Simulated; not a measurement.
K3ScV2O8: K-39 NMR of the central transition

Cell: a computed structure from the Materials Project (it need not be an observed phase), atoms as given.

Space group P-3m1 (No. 164); a = 5.8339, c = 7.4869 Å, γ = 120.00°.

```csv
site,Wyckoff,site symmetry,x,y,z
K1,2d,3m.,0.3333,0.6667,0.6765
K3,1a,-3m.,0.0000,0.0000,0.0000
Sc,1b,-3m.,0.0000,0.0000,0.5000
V,2d,3m.,0.3333,0.6667,0.2462
O7,2d,3m.,0.3333,0.6667,0.0217
O9,6i,.m.,0.1696,0.8304,0.3302
```

One atom of each set is listed.

Method: Kohn–Sham DFT, PBE, plane waves and PAW, scalar-relativistic, 420 eV cutoff, Γ-centred 5×5×3 k-points, Fermi–Dirac smearing 0.02 eV.

K-39 has I = 3/2 and Q = 60.30 mb (Pyykkö 2018); at 7.05 T its Larmor frequency is ν₀ = 14.0 MHz. Only the quadrupole interaction is simulated: positions count from each site's isotropic chemical shift, and J coupling is left out, as are shift anisotropy and dipolar coupling, which fast spinning averages.

Simulated pattern of one K site (fast magic-angle spinning, Gaussian broadening 0.9 kHz):

| offset (kHz) | height |
| --- | --- |
| -24.18 | 0 |
| -23.61 | 1 |
| -23.04 | 3 |
| -22.47 | 5 |
| -21.91 | 5 |
| -21.34 | 5 |
| -20.77 | 5 |
| -20.20 | 5 |
| -19.63 | 5 |
| -19.07 | 5 |
| -18.50 | 6 |
| -17.93 | 6 |
| -17.36 | 6 |
| -16.79 | 6 |
| -16.23 | 6 |
| -15.66 | 7 |
| -15.09 | 20 |
| -14.52 | 64 |
| -13.95 | 75 |
| -13.39 | 55 |
| -12.82 | 45 |
| -12.25 | 41 |
| -11.68 | 38 |
| -11.12 | 36 |
| -10.55 | 36 |
| -9.98 | 35 |
| -9.41 | 35 |
| -8.84 | 35 |
| -8.28 | 36 |
| -7.71 | 37 |
| -7.14 | 38 |
| -6.57 | 40 |
| -6.00 | 43 |
| -5.44 | 48 |
| -4.87 | 56 |
| -4.30 | 72 |
| -3.73 | 100 |
| -3.17 | 69 |
| -2.60 | 11 |
| -2.03 | 0 |

(1) Which |C_Q| and η does the pattern imply?

Answers

(1) The pattern spans 19.9 kHz before broadening and its centre of gravity is at -9.27 kHz, which fixes P_Q; the places of the horns and steps fix η. That gives P_Q = 2.28 MHz, |C_Q| = 2.28 MHz and η = 0.00, the values that the calculation gives site K3 (12 O at 3.01–3.37 Å). The other sites have |C_Q| = 0.364 MHz. The sign of C_Q can't be read from the pattern.

An axis of threefold or higher order runs through K3, so V_zz lies along it and η is zero.

The largest force is 1.1 eV/Å, so the atoms aren't at the calculated equilibrium and relaxing them would move these values.

Time and hardware: the run behind this (14 atoms in its input) needed 23 s (wall time) on one thread of Arm Neoverse V1. Launch command: `dft run input.yaml --threads 1 --pin off --max-ram 2560MiB --backend cpu --events-out ev --progress --plain --runs-dir out`. The host was shared, and the program was a development build.
